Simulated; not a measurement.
**Compressing NaGa4: a fit and a missing row**

NaGa4, I4/mmm, a = 4.184 Å, c = 11.154 Å. The structure is a COD entry; whether it is the stable form wasn't checked. The program: PBEsol, PAW, 420 eV, Γ-centred 12×12×12 mesh on 5 atoms, Gaussian smearing 0.10 eV; no spin polarisation. Shape and atoms are relaxed at each volume; pressure is positive in compression.

| V (Å³/atom) | P (GPa) |
| --- | --- |
| 17.185 | 8.33 |
| 17.771 | 5.67 |
| 18.357 | 3.46 |
| 18.943 | ? |
| 19.528 | 0.02 |
| 20.114 | -1.32 |
| 20.700 | -2.43 |
| 21.481 | -3.58 |

Take V0 = 19.528 Å³/atom, count pressures from its P0 = 0.02 GPa, fit the third-order Birch–Murnaghan form to the other rows, and predict the missing pressure.

With the Eulerian strain f = ½[(V0/V)^(2/3) − 1] and y = (P − P0)/[3f(1 + 2f)^(5/2)], the form is the line y = B0 + 1.5 B0 (B0′ − 4) f. Rows (f, y): 0.04447, 50.3; 0.03244, 49.6; 0.02104, 49.2; -0.00976, 48.1; -0.01906, 47.2; -0.03078, 45.7. Means f = 0.006392, y = 48.350; Σ(Δf)² = 0.004633, ΣΔfΔy = 0.2511; the slope is their ratio. y = 48.00 + 54.19 f GPa, so B0 = 48.0 GPa and B0′ = 4 + 2 × (54.19)/(3 × 48.00) = 4.75. At V = 18.943, f = 0.01024, y = 48.55 and P = 1.59 GPa. The run gave 1.60 GPa, so the fit is 0.01 GPa too low, within the rms miss on the fitted rows (0.02 GPa).

Wall times with 5 atoms in the input, where recorded: PBEsol fixed-volume relaxation (7 runs), 94 s to 2.7 min each on one thread of AMD EPYC 7R43 (Zen 3); PBEsol cell relaxation, 3 min on one thread of Arm Neoverse V1. This isn't a like-for-like benchmark. The hosts were shared, so the times are rough. The program was a development build.
